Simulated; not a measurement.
**FeBiO₃ — ⁵⁷Fe Mössbauer parameters**

Cell: an entry of the Crystallography Open Database (COD).

Space group R3c:H (No. 161); a = 5.5797, c = 13.8721 Å, γ = 120.00°.

```
site  Wyckoff  site symmetry       x       y       z
  Fe       6a             3.  0.0000  0.0000  0.2208
  Bi       6a             3.  0.0000  0.0000  0.0000
   O      18b              1  0.9047  0.2207  0.6184
```

One atom of each set is listed; the run and its k-mesh use a cell of 10 atoms with edges of 5.64, 5.64, 5.64 Å.

The numbers come from a DFT calculation (PBE, plane waves and PAW, scalar-relativistic, collinear spin, 420 eV cutoff, Γ-centred 8×8×8 k-points, Fermi–Dirac smearing 0.05 eV). Start moments as typed (μB): 5 on each Fe, none on the rest. The program fits them to the shells of the files, so those used differ somewhat.

Isomer shifts (against α-Fe) follow from the electron density at the nucleus, δ = α(ρ − ρ₀), with α = -0.366 mm s⁻¹ a₀³ and ρ₀ = 14904.00 a₀⁻³ from a line fitted to 10 measured compounds at this level of theory (rms miss 0.11 mm/s). ΔE_Q = ½eQV_zz(1 + η²/3)^½ with Q = 0.160 b for the 14.4 keV state. B_c is the Fermi-contact field along the atom's own moment; orbital and dipolar fields are not included.

Q: Where do the absorption lines lie when the magnetic splitting is averaged out (above the ordering temperature, with the gradients of this state)?

A: Fe (2 atoms a cell): δ = 0.55, |ΔE_Q| = 0.28 mm/s, a doublet at 0.41 and 0.70 mm/s.

Q: And the six lines of Fe from the contact field alone, leaving the quadrupole term aside?

A: With |B_c| = 18.9 T and nuclear moments 0.090604 and -0.15532 μN the lines lie at -2.50, -1.21, 0.07, 1.04, 2.32, 3.61 mm/s, in the ratio 3:2:1:1:2:3 for a powder.

The largest force is 0.4 eV/Å, so the atoms aren't at the calculated equilibrium and relaxing them would move these values. Runs of this kind can end above the lowest electronic state. With no gap above 0.1 eV, as in a metal, the gradients converge slowly in k; expect changes of a tenth or more on a denser mesh. Semilocal functionals can leave a metal where correlation in the d or f shell opens a gap in the real compound, and that would change the values at and beside Fe. With these PAW files V_zz is typically within 2 to 3 % of all-electron values, but misses above 10 % occur on Fe. Measured BiFeO3 orders antiferromagnetically, but in this run all moments are parallel, as the start or the cell imposes: fields and spin densities carried over to other atoms belong to this order alone, and gaps, moments and gradients can differ too. Semilocal functionals underestimate the core's spin polarisation, so contact fields of ionic iron come out too small in magnitude. On Fe B_c is a small difference of large parts, and can be wrong severalfold and even in sign.

Timing: the run behind this (10 atoms in its input) took 41 s (wall time) on 4 threads of Intel Xeon Platinum 8488C (Sapphire Rapids), with a peak memory of 1.1 GiB. Launch command: `dft run input.yaml --threads 4 --pin off --max-ram 8192MiB --backend cpu --events-out ev --progress --plain --runs-dir out`. The host was shared, and the program was a development build.
